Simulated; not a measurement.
# TiS2 (P-3m1): reference runs

Reference runs on TiS2: the cell as given.

Program: an electronic-structure code. These are calculated values, not measurements. Logs are shortened: lines on timing, memory, paths and dates and some standing lists are left out, and cuts for length are marked.

## Step 1: The structure

The structure is trigonal, space group P-3m1 (No. 164). Conventional cell: a = 3.412 Å, b = 3.412 Å, c = 5.695 Å, α = 90.00°, β = 90.00°, γ = 120.00°. Ti (site symmetry -3m) has 6 S at 2.43 Å as nearest neighbours. Around S (site symmetry 3m) lie 3 Ti at 2.43 Å.

## Step 2: Single point, PBEsol

input.yaml reads:

```yaml
crystal:
  lattice:
    - [3.412, 0.0, 0.0]
    - [-1.706, 2.9548786777, 0.0]
    - [0.0, 0.0, 5.695]
  atoms:
    - { symbol: Ti, position: [0.0, 0.0, 0.0] }
    - { symbol: S, position: [0.6666666667, 0.3333333333, 0.75] }
    - { symbol: S, position: [0.3333333333, 0.6666666667, 0.25] }
kpoints:
  mp_grid: { grid: [9, 9, 5] }
scf:
  occupations: { method: fermi_dirac, width: 0.05 }
hamiltonian:
  xc: pbesol
  pseudopotentials: { kind: all_electron, lapw: { basis_error: 0.001 } }
output:
  forces: true
  stress: true
  eigenvalues: true
  populations: true
```

Potentials or basis: all-electron LAPW, scalar-relativistic.

Started as:

```
$ dft run input.yaml --threads 2 --pin off --max-ram 8192MiB --backend cpu --events-out ev --progress --plain --runs-dir out
```

Log:

```text
Warning: RAYON_NUM_THREADS=2 ignored (pool sized by the plan → 2); use --threads N
Ti: projections on atomic orbitals take those of the free atom 1s2 2s2 2p6 3s2 3p6 3d2 4s2, of charge +0.00 (hamiltonian.pseudopotentials.projection_atoms)
S: projections on atomic orbitals take those of the free atom 1s2 2s2 2p6 3s2 3p4, of charge +0.00 (hamiltonian.pseudopotentials.projection_atoms)
LAPW: plane waves up to 8.107 Å⁻¹, error target 1.0e-3 eV per atom; small_component_spin mean_spin; S in spheres of 1.089 Å, 14 of its electrons in bands, Dirac shells []; Ti in spheres of 1.342 Å, 12 of its electrons in bands, Dirac shells [] (how accurate: hamiltonian.pseudopotentials.lapw.basis_error, Limitations)
Engine: dft, x86_64-unknown-linux-gnu
Pseudopotentials: kind: all_electron
Pseudopotential: Ti, LAPW, valence charge 12, lapw/all_electron/scalar/gaussian/Ti, Koelling and Harmon's equation, gaussian nucleus
Pseudopotential: S, LAPW, valence charge 14, lapw/all_electron/scalar/gaussian/S, Koelling and Harmon's equation, gaussian nucleus
Functional definition: PBEsol
  exchange = pbesol_x
  correlation = pbesol_c
Crystal: 3 atoms, lattice volume = 57.417 Å³
Basis set: ecut = 250.3876483261041 eV, 549 PW (Γ), exchange–correlation at level 2
Bands: 24, of which v1, the nominal top of the filled ones, is band 20 counted from 1 (19 counted from 0)
Symmetry: 12 space group operations
Space group: P-3m1 (ITA 164), of the structure as read, at distance tolerance 3.9e-5 Å
k-points: 50 of 405
Non-local potential: Ti, projectors of the file, none
Non-local potential: S, projectors of the file, none
Initial density: superposition of atomic densities (chi_scale 0.1, normalization cell, long waves kept (reshape's long-wave potential 0.09 eV rms))
Initial wavefunctions: plane waves of lowest kinetic energy (no species holds an atomic orbital)
Functional: x = pbesol(κ = 0.804, μ = 0.12345679012345678), c = pbesol(β = 0.046)
iter 1 solved again at ethr=4.08e-3 eV; its pass at ethr=1.00e-1 eV (dr2=1.63e0 eV) is discarded
SCF iter   1: F=—  HF=-44903.463872 eV  |F-HF|=—  |Δ(HF+E_count)|=         —  Δρ=4.74e-2  dr2=1.64e0  ethr=4.08e-3  ⟨swp⟩=2.0  Hψ=8660  notcnv=0
preconditioner: auto → Resta (q_TF=auto, 2.569 Å⁻¹)  ε∞=7.3  [insulator: Δε(μ)=0.741 eV  Ē_g=7.802 eV  σ=0.050 eV  W_gap=1.00  n_scr=22 (ndim 8)  ℏωp=19.6 eV  f_vac=0.017  D(μ)=0.00/eV (n_scr^D=0)  ε∞_Penn≈7.3]
SCF iter   2: F=—  HF=-44903.604403 eV  |F-HF|=—  |Δ(HF+E_count)|=   1.41e-1  Δρ=5.48e-2  dr2=5.72e0  ethr=4.08e-3  ⟨swp⟩=3.0  Hψ=3948  notcnv=0  recentre
preconditioner: auto → LDOS  [metal: Δε(μ)=0.040 eV  Ē_g=6.196 eV  σ=0.050 eV  W_gap=0.20  n_scr=22 (ndim 8)  ℏωp=19.6 eV  f_vac=0.020  D(μ)=1.62/eV (n_scr^D=10)  β→1.0]
SCF iter   3: F=—  HF=-44902.866598 eV  |F-HF|=—  |Δ(HF+E_count)|=   7.38e-1  Δρ=2.77e-2  dr2=5.55e-1  ethr=4.08e-3  ⟨swp⟩=3.0  Hψ=3654  notcnv=0
iter 4 solved again at ethr=2.50e-5 eV; its pass at ethr=1.39e-3 eV (dr2=1.00e-2 eV) is discarded
SCF iter   4: F=—  HF=-44902.645158 eV  |F-HF|=—  |Δ(HF+E_count)|=   2.21e-1  Δρ=2.72e-3  dr2=9.36e-3  ethr=2.50e-5  ⟨swp⟩=2.7  Hψ=6303  notcnv=0
SCF iter   5: F=—  HF=-44902.644632 eV  |F-HF|=—  |Δ(HF+E_count)|=         —  Δρ=5.41e-4  dr2=2.91e-4  ethr=2.34e-5  ⟨swp⟩=2.8  Hψ=3488  notcnv=0
the basis was enlarged: its passes take 239.6 KiB over the memory plan, 2 of 2 planned eigensolver slots
SCF iter   6: F=—  HF=-44902.644506 eV  |F-HF|=—  |Δ(HF+E_count)|=   1.26e-4  Δρ=1.02e-4  dr2=3.44e-6  ethr=7.27e-7  ⟨swp⟩=2.3  Hψ=3441  notcnv=0
SCF iter   7: F=—  HF=-44902.644509 eV  |F-HF|=—  |Δ(HF+E_count)|=   2.99e-6  Δρ=3.34e-5  dr2=1.38e-6  ethr=8.59e-9  ⟨swp⟩=3.0  Hψ=3827  notcnv=0
SCF iter   8: F=-44902.644509 eV  HF=-44902.644509 eV  |F-HF|=3.42e-8  |Δ(HF+E_count)|=   3.08e-7  Δρ=3.44e-6  dr2=1.30e-8  ethr=3.45e-9  ⟨swp⟩=2.0  Hψ=3422  notcnv=0
SCF 1 converged in 8 iterations: F = -44902.644509 eV  dr2 = 1.30e-8
SCF converged after 8 iterations
Free energy (F): -44902.644509 eV
Harris-Foulkes:  -44902.644509 eV  (|F-HF|=3.42e-8)
Internal energy: -44902.638816 eV  (E = F + TS)
E sigma→0 (E₀):  -44902.641663 eV
Entropy (-TS):   -0.005693 eV (-1.898 meV/atom)
Fermi energy:    8.431625 eV
--- Per-component energies (eV) ---
  E_band       = -2679.759989
  E_kinetic    = 45209.718675
  E_xc         = -2481.497891
  E_electrostatic = -87630.859601  (all electrons and nuclei)
  E_smearing   = -0.005693  (= −TS)
  E_closure    = 0.000000  (closes the sum)
  E_atoms      = -44882.681952  (free atoms, spherical and without spin; not in F)
  Σ components = -44902.644509   (vs F -44902.644509, Δ=0.00e0)
  Basis errors (estimates in eV, not in F): energy 4.4e-4 per atom: plane waves 4.0e-4 (2.3e-4 summed), levels above the bands 1.8e-28, relativity 8.5e-9, radial functions 4.1e-5, core shells 2.2e-7; eigenvalues (radial functions only) 1.8e-6; not estimated: angular momenta, meshes, grids; target (lapw.basis_error) 1.0e-3; muffin-tin radii S 1.089 Å, Ti 1.342 Å
--- Forces (eV/Å), atoms counted from 1 ---
  atom   1  Ti     0.00000000     0.00000000     0.00000000
  atom   2  S      0.00000000     0.00000000     0.27272765
  atom   3  S     -0.00000000    -0.00000000    -0.27272765
  max |Σ_I F_I| component: 4.63e-18 eV/Å
--- Stress (GPa, compression-positive) ---
       -4.101268       0.000000       0.000000
        0.000000      -4.101268      -0.000000
        0.000000      -0.000000      -2.501636
  P = ⅓ Tr σ = -3.5681 GPa (-35.681 kbar)
--- Band table (eV; the first three rows and the last of 50) ---
  k-point 0: bands = ["-196.3078", "-196.3078", "-141.3650", "-141.3650", "-141.3650", "-141.3650", "-141.3570", "-141.3570", "-48.9335", "-25.2714", "-25.2268", "-25.2268", "-5.3144", "-3.6076", "3.0506", "5.6721", "5.6721", "8.4267", "8.5266", "8.5266", "8.9138", "8.9138", "9.3159", "11.9024"]
  k-point 1: bands = ["-196.3078", "-196.3078", "-141.3650", "-141.3650", "-141.3650", "-141.3650", "-141.3569", "-141.3569", "-48.9335", "-25.2714", "-25.2268", "-25.2268", "-5.2163", "-3.7859", "3.4304", "5.6873", "5.6873", "7.5696", "8.4625", "8.4625", "8.9080", "8.9080", "9.6737", "12.0079"]
  k-point 2: bands = ["-196.3078", "-196.3078", "-141.3650", "-141.3650", "-141.3650", "-141.3650", "-141.3569", "-141.3569", "-48.9335", "-25.2715", "-25.2268", "-25.2268", "-4.9901", "-4.1330", "4.3252", "5.7129", "5.7129", "6.2815", "8.3642", "8.3642", "8.8969", "8.8969", "9.8952", "12.1800"]
  k-point 49: bands = ["-196.3078", "-196.3078", "-141.3650", "-141.3650", "-141.3650", "-141.3650", "-141.3569", "-141.3569", "-48.9197", "-25.3177", "-25.3177", "-25.2420", "-3.4032", "-3.4032", "4.0383", "4.0383", "4.5165", "5.4758", "6.2105", "6.2105", "9.5890", "9.9150", "9.9150", "12.0265"]
--- Löwdin populations: 3 sites ---
  site symbol       q [e]
     0     Ti     21.2079
     1      S     16.3204
     2      S     16.3204
  spilling = 0.002801 (of n_electrons = 54.000000)
```

Run time: 7.3 s. Hardware: 2 threads of AMD EPYC 7R13 (Zen 3), shared host; peak memory 0.4 GiB.

Results:

| Item | Value |
| --- | --- |
| Free energy | -44902.6445 eV |
| Pressure | -3.6 GPa |
| Largest force | 0.273 eV/Å |
| Band gap on the k mesh | none (metal or under the smearing width) |
| Loewdin charges | Ti +0.79; S -0.32 e |

Forces in eV/Å, atoms in the order of the input:
```
Ti   0.000  0.000  0.000
S    0.000  0.000  0.273
S    0.000  0.000 -0.273
```

Levels at points of the mesh, in eV from the Fermi level:
| k point | band 16 | band 17 | band 18 | band 19 | band 20 | band 21 | band 22 | band 23 | band 24 |
| --- | --- | --- | --- | --- | --- | --- | --- | --- | --- |
| (0.00, 0.00, 0.00) | -2.76 | -2.76 | 0.00 | 0.09 | 0.09 | 0.48 | 0.48 | 0.88 | 3.47 |

Caveat: the atomic charges don't sum to the cell's charge.

## Step 3: Equation of state, PBEsol

Potentials or basis: all-electron LAPW, scalar-relativistic.

No new run: the results of the series are fitted here.

Results:

```
Equilibrium volume                        : 18.45 Å³/atom
Bulk modulus at fixed shape and positions : 104 GPa
Pressure derivative of the bulk modulus   : 4.0
```

Energy against volume, from the lowest point:
```csv
volume (Å³/atom),energy (meV/atom)
17.991,3.71
18.374,0.00
18.756,1.56
19.139,7.87
19.522,18.47
19.905,32.93
20.287,50.88
```

Caveat: the cell was scaled at fixed shape and fractional positions, which overstates the stiffness of a crystal with free parameters, most of all of layers and chains.
